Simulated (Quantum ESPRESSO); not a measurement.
# NaNiO2 under changes of volume

One of the cells (9.977 Å³/atom); the others are scaled copies at fixed shape and fractional positions:

```
CELL_PARAMETERS angstrom
2.66500 -1.43000 0.00000
2.66500 1.43000 0.00000
-1.95766 0.00000 5.23600
ATOMIC_POSITIONS crystal
Ni 0.00000 0.00000 0.00000
Na 0.50000 0.50000 0.50000
O 0.72200 0.72200 0.20500
O 0.27800 0.27800 0.79500
```

| Quantity | Value |
| --- | --- |
| Program | Quantum ESPRESSO 7.5 |
| Functional | LDA |
| Potentials or basis | GBRV 1.5 LDA |
| Cutoff | 612 eV |
| Density cutoff | 4898 eV |
| k mesh | 9 × 9 × 4 |
| Occupations | fermi-dirac, width 0.05 eV |
| Spin | collinear spin, ferromagnetic start |
| Starting moments | [1.0, 0.0, 0.0, 0.0] μB |

| volume (Å³/atom) | energy over the lowest point (meV/atom) | pressure (GPa) |
| --- | --- | --- |
| 9.378 | 0.00 | -3.3 |
| 9.578 | 5.97 | -6.7 |
| 9.778 | 15.95 | -9.7 |
| 9.977 | 29.48 | -12.4 |
| 10.177 | 46.12 | -14.7 |
| 10.376 | ? | ? |
| 10.576 | 87.41 | -18.6 |

What does the run at 10.376 Å³/atom give?

Energy over the lowest point 65.54 meV/atom; pressure -16.8 GPa.

Worked out: A Birch-Murnaghan fit of order 3 (a polynomial in V^(-2/3)) to the other rows has its minimum at 9.22 Å³/atom, just outside them, with B0 = V·E''(V) = 185 GPa and B' = 4.7 at fixed shape and positions, which overstates the stiffness. It gives 65.50 meV/atom at 10.376 Å³/atom, against the run's 65.54, and -dE/dV = -16.6 GPa, against -16.8.

Energies are extrapolated to zero smearing.

Caveats: a cell with one magnetic atom can't hold antiferromagnetic order, which such compounds often take.

Cost: 7 timed runs behind this (LDA single point; inputs of 4 atoms) took 67 to 75 s of wall time each (median 71 s), on 2 MPI ranks of Arm Neoverse V2. Launch command: `OMP_NUM_THREADS=1 mpirun -n 2 pw.x -nk 2 -in pw.in > pw.out`. The hosts were shared, so the times are rough.
